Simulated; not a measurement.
Li₆VCl₈: do the settings matter for the field gradients?

Cell: an entry of the Crystallography Open Database (COD), ions relaxed with PBE at fixed cell.

Space group Fm-3m (No. 225); a = 10.2940 Å.

| site | Wyckoff | site symmetry | x | y | z |
| --- | --- | --- | --- | --- | --- |
| Li | 24d | m.mm | 0.0000 | 0.2500 | 0.2500 |
| V | 4a | m-3m | 0.0000 | 0.0000 | 0.0000 |
| Cl8 | 8c | -43m | 0.2500 | 0.2500 | 0.2500 |
| Cl10 | 24e | 4m.m | 0.2409 | 0.5000 | 0.5000 |

One atom of each set is listed; the run and its k-mesh use a cell of 15 atoms with edges of 7.28, 7.28, 7.28 Å.

Reference run. The numbers come from a DFT calculation (PBE, plane waves and PAW, scalar-relativistic, collinear spin, 420 eV cutoff, Γ-centred 5×5×5 k-points, Fermi–Dirac smearing 0.02 eV). Start moments as typed (μB): 3 on each V, none on the rest.

Q: The input is changed as follows: `magnetization`: {spin_polarized: true} → not typed; `basis.ecutwfc`: not typed → 250 eV. What happens to V_zz (10²¹ V/m²) and η?

A: 

```tsv
site	V_zz reference	η reference	V_zz changed	η changed
V	0.00	–	0.00	–
Cl10	2.60	0.00	2.80	0.00
```

The largest change of V_zz is on Cl10, from 2.60 to 2.80. In per cent, |V_zz| changes by +8 on Cl (all sites that start above 2). Other sites with |V_zz| of 0.02 or less aren't listed. The gap closes in the changed run, so its gradients also hang on the k-mesh and the smearing. The absolute magnetisation of the cell goes from 3.2 to 0.0 μB. New warnings: cutoff below recommended. In the changed run the cutoff of 250 eV lies below the one recommended for these PAW files and spin polarisation is off in a crystal that carries moments, so its values aren't converged ones.

On the reference run: All moments are parallel here, as the start or the cell imposes; many such compounds order antiparallel, where fields and spin densities carried over to other atoms largely cancel. The magnetic order is the one that the run reached from its start moments, not necessarily the measured one.

Cost: of two timed runs behind this (inputs of 15 atoms), the shorter took 4.8 s of wall time and the longer 39 s, on one thread of Intel Xeon 6975P-C (Granite Rapids). Launch command: `dft run input.yaml --threads 1 --pin off --max-ram 2560MiB --backend cpu --events-out ev --progress --plain --runs-dir out`. The hosts were shared, and the program was a development build.
